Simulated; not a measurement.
# Relativity in HgPd

```yaml
crystal:
  lattice:
    - [3.02995, 0.00000, 0.00000]
    - [0.00000, 3.02995, 0.00000]
    - [0.00000, 0.00000, 3.69200]
  atoms:
    - { symbol: Hg, position: [0.00000, 0.00000, 0.00000] }
    - { symbol: Pd, position: [0.50000, 0.50000, 0.50000] }
```

Atoms are numbered in the order listed.

The conventional cell has a = 3.030 Å, b = 3.030 Å, c = 3.692 Å, α = 90.00°, β = 90.00°, γ = 90.00°. Around Hg (atom 1) lie 8 Pd at 2.83 Å and 4 Hg at 3.03 Å. Around Pd (atom 2) lie 8 Hg at 2.83 Å and 4 Pd at 3.03 Å.

The cell comes from COD entry 1537801, which wasn't checked; take it as a given geometry.

Spin polarisation is left out, and whether a magnetic state lies lower isn't shown here.

One fixed cell is solved with PBE by PAW with the default files under different relativistic treatments. Pressure is positive in compression.

Numerical set-up: a Γ-centred 12×12×10 k mesh, Fermi–Dirac smearing of 0.05 eV, cutoff 420 eV, no spin polarisation.

(1) Order the settings by the pressure that they give at this fixed cell, lowest first.
A. scalar-relativistic
B. with spin–orbit coupling

Results:

(1) B (7.27 GPa), A (8.22 GPa).

Cost: of two timed runs behind this (inputs of 2 atoms), the shorter took 16 s of wall time and the longer 55 s, on one thread (processor not recorded). The program was a development build.
